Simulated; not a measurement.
## Compressing Zr2SN2: a fit and a missing row

Zr2SN2, P-3m1, a = 3.618 Å, c = 6.439 Å. The structure is a COD entry; whether it is the stable form wasn't checked. The program: r2SCAN, PAW, 500 eV, Γ-centred 9×9×4 mesh on 5 atoms, Gaussian smearing 0.02 eV; no spin polarisation. Shape and atoms are relaxed at each volume; pressure is positive in compression.

| V (Å³/atom) | P (GPa) |
| --- | --- |
| 13.719 | ? |
| 14.157 | 5.47 |
| 14.595 | 0.01 |
| 15.033 | -4.64 |
| 15.471 | -8.58 |

Task: Take V0 = 14.595 Å³/atom, count pressures from its P0 = 0.01 GPa, fit the third-order Birch–Murnaghan form to the other rows, and predict the missing pressure.

Result: With the Eulerian strain f = ½[(V0/V)^(2/3) − 1] and y = (P − P0)/[3f(1 + 2f)^(5/2)], the form is the line y = B0 + 1.5 B0 (B0′ − 4) f. Rows (f, y): 0.01026, 168.6; -0.00976, 166.8; -0.01906, 165.6. Means f = -0.006187, y = 167.00; Σ(Δf)² = 0.0004490, ΣΔfΔy = 0.04505; the slope is their ratio. y = 167.6 + 100.3 f GPa, so B0 = 167.6 GPa and B0′ = 4 + 2 × (100.3)/(3 × 167.6) = 4.40. At V = 13.719, f = 0.02106, y = 169.71 and P = 11.90 GPa. The run gave 11.85 GPa, so the fit is 0.05 GPa too high, a small miss on the scale of the series. The form still works here, 33 % of the fitted range beyond its end.

Wall times with 5 atoms in the input, where recorded: r2SCAN cell relaxation, 22 s; r2SCAN fixed-volume relaxation (4 runs), 23 to 33 s each. They ran on one thread (processor not recorded). The times give a sense of scale, and aren't a controlled comparison. The program was a development build.
